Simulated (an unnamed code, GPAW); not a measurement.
InCl: PBE in single-zeta orbitals, run from Python

These are simulated results from GPAW 26.7.0, not measurements. The cell began as a database structure and was relaxed with r2SCAN+rVV10 in plane waves (unnamed code). All runs are without spin polarisation.

The symmetry is Cmcm (No. 63, orthorhombic); conventional cell a = 4.196 Å, b = 12.124 Å, c = 4.428 Å, 28.16 Å³ an atom. In has 5 Cl at 2.81–3.12 Å; Cl has 5 In at 2.81–3.12 Å.

The basis is minimal: single zeta, one radial function for each shell that the log's basis lists. It describes the filled bands fairly and the empty ones poorly.

Input script:

```python
import json
from ase import Atoms
from gpaw import GPAW, PW, FermiDirac

atoms = Atoms(['In', 'In', 'Cl', 'Cl'],
              cell=[[2.09778716, -6.06216294, 0.0], [2.09778716, 6.06216294, 0.0], [0.0, 0.0, 4.42833781]],
              scaled_positions=[[0.392427367, 0.607572633, 0.257887549], [0.607572633, 0.392427367, 0.757887549], [0.160423511, 0.839576489, 0.258112451], [0.839576489, 0.160423511, 0.758112451]],
              pbc=True)
calc = GPAW(mode='lcao', basis='sz(dzp)', h=0.2, xc='PBE', kpts={'size': (4, 4, 4), 'gamma': True},
            occupations=FermiDirac(0.02), maxiter=100, legacy_gpaw=True, txt='gpaw.txt')
atoms.calc = calc
res = {'energy': atoms.get_potential_energy(force_consistent=True)}
res['electrons'] = calc.get_number_of_electrons()
res['k'] = calc.get_ibz_k_points().tolist()
res['levels'] = [calc.get_eigenvalues(kpt=i).tolist() for i in range(len(res['k']))]
points = [[0.0, 0.0, 0.0], [-0.5, 0.5, 0.0], [-0.279937, 0.720063, 0.0], [0.279937, 0.279937, 0.0], [0.0, 0.0, 0.5], [0.279937, 0.279937, 0.5], [-0.279937, 0.720063, 0.5], [-0.5, 0.5, 0.5], [0.0, 0.5, 0.0], [0.260417, 0.260417, 0.0], [-0.5, -0.5, 0.335938], [0.22395, 0.22395, 0.0]]
bands = calc.fixed_density(kpts=points, symmetry='off', txt='bands.txt')
res['points'] = [bands.get_eigenvalues(kpt=i).tolist() for i in range(len(points))]
json.dump(res, open('results.json', 'w'))
print('free energy (eV):', round(res['energy'], 5))
```

Command: `python run.py`.

The log gpaw.txt, trimmed of paths, versions and times, then the last line on the terminal. An iter line gives the energy in eV and the logarithms of the changes of orbitals (plane waves alone) and density (c: converged):

```
___ ___ ___ _ _ _
 |   |   |_  | | | |

 | | | | | . | | | |

 |__ |  _|___|_____|  26.7.0
 |___|_|

Input parameters:
  basis: sz(dzp)
  h: 0.2
  kpts: {gamma: True,
         size: (4, 4, 4)}
  maxiter: 100
  mode: lcao
  occupations: {fixmagmom: False,
                name: fermi-dirac,
                width: 0.02}
  xc: PBE

System changes: positions, numbers, cell, pbc, initial_charges, initial_magmoms

Initialize ...

species:
  In:
    name:    Indium
    Z:       49.0
    valence: 13
    core:    36
    charge:  0.0  # [|e|]
    compensation charges:
      type: gauss
      rc: 0.36  # [Å]
      lmax: 2
    cutoffs:
      filter: 2.09  # [Å]
      core: 2.48  # [Å]
    projectors
    | kind |    occ | energy [eV] | rcut [Å] |

    |------|--------|-------------|----------|

    |   5s |  2.000 |      -8.203 |    1.185 |

    |   5p |  1.000 |      -2.521 |    1.244 |

    |   4d | 10.000 |     -18.629 |    1.148 |

    |    s |        |      19.008 |    1.185 |

    |    p |        |      24.691 |    1.244 |

    |    d |        |       8.583 |    1.148 |

    LCAO basis set for In:
      Name: sz(dzp)
      Number of radial functions: 3
      Number of spherical harmonics: 9
        l=0, rc=7.7188 Bohr: 5s-sz confined orbital
        l=1, rc=10.7500 Bohr: 5p-sz confined orbital
        l=2, rc=4.4219 Bohr: 4d-sz confined orbital
      Number of RI-basis functions 0

  Cl:
    name:    Chlorine
    Z:       17.0
    valence: 7
    core:    10
    charge:  0.0  # [|e|]
    compensation charges:
      type: gauss
      rc: 0.25  # [Å]
      lmax: 2
    cutoffs:
      filter: 1.40  # [Å]
      core: 1.49  # [Å]
    projectors
    | kind |    occ | energy [eV] | rcut [Å] |

    |------|--------|-------------|----------|

    |   3s |  2.000 |     -20.689 |    0.794 |

    |   3p |  5.000 |      -8.594 |    0.794 |

    |    s |        |       6.523 |    0.794 |

    |    p |        |      18.617 |    0.794 |

    |    d |        |       0.000 |    0.794 |

    LCAO basis set for Cl:
      Name: sz(dzp)
      Number of radial functions: 2
      Number of spherical harmonics: 4
        l=0, rc=5.1719 Bohr: 3s-sz confined orbital
        l=1, rc=6.2656 Bohr: 3p-sz confined orbital
      Number of RI-basis functions 0

Reference energy: -345060.738112  # eV

Spin-paired calculation

Convergence criteria:
 Maximum [total energy] change in last 3 cyles: 0.0005 eV / valence electron
 Maximum integral of absolute [dens]ity change: 0.0001 electrons / valence electron
 Maximum integral of absolute [eigenst]ate change: 4e-08 eV^2 / valence electron
 Maximum number of scf [iter]ations: 100
 (Square brackets indicate name in SCF output, whereas a 'c' in
 the SCF output indicates the quantity has converged.)

Symmetries present (total): 2

  ( 1  0  0)  ( 0 -1  0)
  ( 0  1  0)  (-1  0  0)
  ( 0  0  1)  ( 0  0  1)

64 k-points: 4 x 4 x 4 Monkhorst-Pack grid + [1/8,1/8,1/8]
24 k-points in the irreducible part of the Brillouin zone
       k-points in crystal coordinates                weights
   0:     0.00000000    0.00000000    0.00000000          1/64
   1:     0.00000000    0.00000000    0.25000000          2/64
   2:     0.00000000    0.00000000    0.50000000          1/64
   3:     0.25000000   -0.25000000   -0.25000000          2/64
   4:     0.25000000   -0.25000000    0.00000000          2/64
   5:     0.25000000   -0.25000000    0.25000000          2/64
   6:     0.25000000   -0.25000000    0.50000000          2/64
   7:     0.25000000    0.00000000   -0.25000000          4/64
   8:     0.25000000    0.00000000    0.00000000          4/64
   9:     0.25000000    0.00000000    0.25000000          4/64
          ...
  23:     0.50000000    0.50000000    0.50000000          1/64

Wave functions: LCAO
  Diagonalizer: Serial LAPACK
  Atomic Correction: dense with blas
  Data-type: complex

Occupation numbers: Fermi-Dirac:
  width: 0.0200  # eV

Eigensolver
   LCAO using direct dense diagonalizer

Densities:
  Coarse grid: 20*20*24 grid
  Fine grid: 40*40*48 grid
  Total Charge: 0.000000

Density mixing:
  Method: separate
  Backend: msr1
  Linear mixing parameter: 0.05
  old densities: 10
  Width of damping distribution: 1.1
  Damping of long wavelength oscillations: 20

Hamiltonian:
  XC and Coulomb potentials evaluated on a 40*40*48 grid
  Using the PBE Exchange-Correlation functional
  Interpolation: tri-quintic (5. degree polynomial)
  Poisson solver: FastPoissonSolver using
    Stencil: 8*3+1=25 point O(h^6) finite-difference Laplacian
    FFT axes: [np.int64(0), np.int64(1), np.int64(2)]
    FST axes: []

XC parameters: PBE with 2 nearest neighbor stencil

Total number of cores used: 1

Number of atoms: 4
Number of atomic orbitals: 26
Number of bands in calculation: 26
Number of valence electrons: 40
Bands to converge: occupied
Positions:
   0 In     2.097787    1.304246    1.142013    ( 0.0000,  0.0000,  0.0000)
   1 In     2.097787   -1.304246    3.356182    ( 0.0000,  0.0000,  0.0000)
   2 Cl     2.097787    4.117136    1.143009    ( 0.0000,  0.0000,  0.0000)
   3 Cl     2.097787   -4.117136    3.357178    ( 0.0000,  0.0000,  0.0000)

Unit cell:
           periodic     x           y           z      points  spacing
  1. axis:    yes    2.097787   -6.062163    0.000000    20     0.1982
  2. axis:    yes    2.097787    6.062163    0.000000    20     0.1982
  3. axis:    yes    0.000000    0.000000    4.428338    24     0.1845

  Lengths:   6.414868   6.414868   4.428338
  Angles:   90.000000  90.000000 141.824054

Effective grid spacing dv^(1/3) = 0.2272

iter:   1    -8.741315        c
iter:   2    -8.705342        c -1.49
iter:   3    -8.507828        c -1.52
iter:   4    -8.504472        c -2.38
iter:   5    -8.503536c       c -2.68
iter:   6    -8.503501c       c -3.50
iter:   7    -8.503501c       c -4.44c

Converged after 7 iterations.

Energy contributions relative to reference atoms: (reference = -345060.738112)

Kinetic:       +133.748887
Potential:     -123.191055
External:        +0.000000
XC:             -21.382232
Entropy (-ST):   -0.000000
Local:           +2.320899
SIC:             +0.000000
--------------------------
Free energy:     -8.503501
Extrapolated:    -8.503501

Showing only first 2 kpts
 Kpt  Band  Eigenvalues  Occupancy
  0    18      1.27260    2.00000
  0    19      3.36563    2.00000
  0    20      7.97690    0.00000
  0    21      8.78886    0.00000

  1    18      2.18565    2.00000
  1    19      3.50669    2.00000
  1    20      7.03211    0.00000
  1    21      8.34565    0.00000

Fermi level: 4.88325

Gap: 1.140 eV
Transition (v -> c):
  (s=0, k=11, n=19, [0.25, 0.25, 0.00]) -> (s=0, k=11, n=20, [0.25, 0.25, 0.00])
No difference between direct/indirect transitions

free energy (eV): -8.5035
```

The gap in the log is over the mesh alone; results.json adds the listed points. PBE in single-zeta orbitals gives a gap of 0.96 eV. On the same cell, plane-wave PBE (unnamed code, 6×6×6 k points and the special points) gives a gap of 1.03 eV and r2SCAN a gap of 1.20 eV; on shared hosts these took about 20 and 38 core-seconds on the 4-atom cell. Semilocal gaps usually lie below measured ones.

No spin-orbit coupling is included; it can move band edges with weight on the heavy atoms by tenths of an eV.
